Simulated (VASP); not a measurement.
Wanted: the native input for a VASP 6.6.1 run.

```
Task                   : single point
Functional             : r2SCAN
Potentials or basis    : VASP PAW PBE potentials, release 64 (Al, N)
Cutoff                 : 520 eV
k mesh                 : 10 × 10 × 10
Occupations            : gaussian, width 0.05 eV
Spin                   : no spin polarisation
Dipole correction      : no
Further INCAR settings : ALGO = Normal; EDIFF = 1e-06; NBANDS = 11
```

The system is AlN.

```
CELL_PARAMETERS angstrom
0.00000 2.28378 1.61464
2.28378 0.00000 1.61464
2.28378 2.28378 0.00000
ATOMIC_POSITIONS crystal
Al 0.50000 0.50000 0.50000
N 0.00000 0.00000 0.00000
```

Measurements of this composition are mostly on another form, of space group No. 186.

One way to write it, as run:

POSCAR

```
AlN
1.0
    0.0000000000      2.2837842065      1.6146354340
    2.2837842065      0.0000000000      1.6146354340
    2.2837842065      2.2837842065      0.0000000000
Al N
1 1
Direct
    0.5000000000      0.5000000000      0.5000000000
    0.0000000000      0.0000000000      0.0000000000
```

INCAR.step1

```
PREC     = Accurate       # precision mode
ENCUT    = 520            # plane-wave cutoff, eV
ISMEAR   = 0              # smearing method
SIGMA    = 0.05           # smearing width, eV
LREAL    = F              # projectors in reciprocal space
LASPH    = T              # aspherical terms in the spheres
NELM     = 100            # most SCF steps
NBANDS   = 11             # bands
GGA      = PE             # functional
ALGO     = Normal         # electronic algorithm
EDIFF    = 1E-4           # SCF threshold, eV
LWAVE    = T              # write WAVECAR
LCHARG   = F              # write CHGCAR
```

INCAR.step2

```
PREC     = Accurate       # precision mode
ENCUT    = 520            # plane-wave cutoff, eV
EDIFF    = 1E-6           # SCF threshold, eV
ISMEAR   = 0              # smearing method
SIGMA    = 0.05           # smearing width, eV
LREAL    = F              # projectors in reciprocal space
LASPH    = T              # aspherical terms in the spheres
NELM     = 100            # most SCF steps
ALGO     = Normal         # electronic algorithm
ISIF     = 2              # what is computed and relaxed
LWAVE    = F              # write WAVECAR
LCHARG   = F              # write CHGCAR
METAGGA  = R2SCAN         # meta-GGA
LMIXTAU  = T            
NBANDS   = 11             # bands
ISTART   = 1
```

KPOINTS

```
regular mesh
0
Gamma
  10 10 10
```

Potentials or basis: VASP PAW PBE potentials, release 64 (Al, N).

The run is started by

```bash
$ cat potpaw_PBE.64/Al/POTCAR potpaw_PBE.64/N/POTCAR > POTCAR
$ cp INCAR.step1 INCAR
$ mpirun -np 1 vasp_std > vasp.out
$ cp INCAR.step2 INCAR
$ mpirun -np 1 vasp_std > vasp.out
```

It gave:

```
Pressure               : 67.3 GPa
Band gap on the k mesh : 3.70 eV, indirect (least direct gap 4.29 eV)
```

Caveat: the pressure on the cell as given is tens of GPa; the PAW data sets were made with another functional, which shifts forces and pressure a little.

Run time: 27 s on 1 thread of Intel(R) Xeon(R) 6975P-C (Granite Rapids), with other jobs on the host, peak memory 0.15 GiB.
